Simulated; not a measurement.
**Pressure coefficients of MnSe**

```
CELL_PARAMETERS angstrom
0.00000 2.91000 2.91000
2.91000 0.00000 2.91000
2.91000 2.91000 0.00000
ATOMIC_POSITIONS crystal
Mn 0.00000 0.00000 0.00000
Se 0.75000 0.75000 0.75000
```

The cell is COD entry 1010117, as deposited and not checked against the literature; nothing was relaxed. It is an old determination, and later ones may differ.

Other magnetic orders may lie lower; this is the state that the run reached.

Computed with DFT, PBE, all-electron LAPW, scalar-relativistic.

Numerical set-up: a Γ-centred 10×10×10 k mesh, Fermi–Dirac smearing of 0.03 eV, basis error target 0.5 meV/atom, spin-polarised from start moments Mn1 4 μB.

The cell is scaled evenly with fractional coordinates held.

```json
{"V/V(cell)": "0.9600", "P (GPa)": "4.78", "cell moment (μB)": "4.811"}
{"V/V(cell)": "0.9800", "P (GPa)": "3.82", "cell moment (μB)": "4.870"}
{"V/V(cell)": "1.0000", "P (GPa)": "2.88", "cell moment (μB)": "4.921"}
{"V/V(cell)": "1.0200", "P (GPa)": "1.82", "cell moment (μB)": "4.942"}
```

From the rows at 0.9800 and 1.0200, what is the bulk modulus at the cell's volume?

B = −ΔP/Δln V = −[(1.82) − (3.82)]/0.04001 = 50.0 GPa. This is the modulus at 2.88 GPa, not at zero pressure.

In a magnetic metal the moment, and with it the modulus, depend on the k mesh by some per cent, and the slopes vary along the table.

How does the moment scale with volume?

dln M/dln V = ln(4.942/4.870)/0.04001 = 0.4: expansion raises it.

Predict the row at V/V(cell) = 1.0400. How far is a linear estimate of P off?

P = 0.92 GPa, moment 4.970 μB. The linear estimate P(cell) − B ln(V/V(cell)) = 0.92 GPa misses by 0.00 GPa.

Run times: 5 timed runs behind this (inputs of 2 atoms) took 64 to 86 s of wall time each (median 76 s), on one thread (processor not recorded). The program was a development build.
